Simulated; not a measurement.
# SiO2 (Cristobalite): the effect of functional

Crystal: SiO2 (Cristobalite).

```
Si O
1.0
     4.98200    0.00000    0.00000
     0.00000    4.98200    0.00000
     0.00000    0.00000    6.96300
Si O
4 8
Direct
  0.79897 0.20103 0.75000
  0.70103 0.70103 0.50000
  0.20103 0.79897 0.25000
  0.29897 0.29897 0.00000
  0.10347 0.23989 0.82187
  0.26011 0.60347 0.07187
  0.89653 0.76011 0.32187
  0.73989 0.39653 0.57187
  0.60347 0.26011 0.92813
  0.76011 0.89653 0.67813
  0.39653 0.73989 0.42813
  0.23989 0.10347 0.17813
```

Alike in all runs:

* Program: an electronic-structure code
* Task: band structure
* Potentials or basis: all-electron LAPW, scalar-relativistic
* Cutoff: 516 eV (chosen from the basis error)
* Basis error allowed: 0.002 eV/atom
* k mesh: 6 × 6 × 4
* Occupations: fermi-dirac, width 0.05 eV
* Spin: no spin polarisation

```tsv
functional	gap on the mesh (eV)	pressure (GPa)	largest force (eV/Å)
LDA	5.52	0.1	0.15
PBEsol	?	?	?
r2SCAN	6.37	1.7	0.18
```

**Question.** What does the run with functional PBEsol give?

**Answer.** gap on the mesh 5.72 eV; pressure 3.9 GPa; largest force 0.30 eV/Å.

Caveats: the cell was measured hot, at 340 K.

Wall times with 12 atoms in the input: PBEsol band structure, 69 s; r2SCAN band structure, 72 s; LDA band structure, 75 s. They ran on 8 threads of Intel Xeon 6975P-C (Granite Rapids). The times give a sense of scale, and aren't a controlled comparison. The hosts were shared, so the times are rough. The program was a development build.
